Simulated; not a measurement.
**Si under changes of volume**

One of the cells (20.165 Å³/atom); the others are scaled copies at fixed shape and fractional positions:

```
Si
1.0
     0.00000    2.72185    2.72185
     2.72185    0.00000    2.72185
     2.72185    2.72185    0.00000
Si
2
Direct
  0.50000 0.50000 0.50000
  0.75000 0.75000 0.75000
```

- Program: an electronic-structure code
- Functional: revPBE
- Dispersion: D3(BJ)
- Potentials or basis: built-in PAW
- Cutoff: 420 eV (not typed: the program's choice for these potentials)
- k mesh: 8 × 8 × 8
- Occupations: fermi-dirac, width 0.05 eV
- Spin: no spin polarisation

```tsv
volume (Å³/atom)	energy over the lowest point (meV/atom)	pressure (GPa)	gap on the mesh (eV)
18.955	6.91	3.6	0.55
19.358	0.82	1.3	0.59
19.761	0.00	-0.6	0.63
20.165	3.85	-2.4	0.67
20.568	11.77	-3.9	0.70
20.971	23.17	-5.1	0.73
21.375	?	?	?
```

Question: What does the run at 21.375 Å³/atom give?

Answer: Energy over the lowest point 37.46 meV/atom; pressure -6.2 GPa; gap on the mesh 0.76 eV.

Worked out: A Birch-Murnaghan fit of order 3 (a polynomial in V^(-2/3)) to the other rows has its minimum at 19.62 Å³/atom with B0 = V·E''(V) = 94 GPa and B' = 5.6. It gives 37.71 meV/atom at 21.375 Å³/atom, against the run's 37.46, and -dE/dV = -6.3 GPa, against -6.2. A straight line through the other rows of the gap, of slope 1.8 eV per unit of ln V, extrapolates to 0.77 eV, against the run's 0.76.

Energies are extrapolated to zero smearing.

Caveats: the PAW data sets come from PBE, with cores solved anew for the run's functional, which leaves a small shift of forces and pressure.

A mesh can miss the band edges.

Cost: 7 timed runs behind this (revPBE+D3(BJ) single point; inputs of 2 atoms) took 0.48 to 0.62 s of wall time each (median 0.6 s), on 2 threads of Arm Neoverse V1. Launch command: `dft run input.yaml --threads 2 --pin off --max-ram 5120MiB --backend cpu --events-out ev --progress --plain --runs-dir out`. The hosts were shared, and the program was a development build.
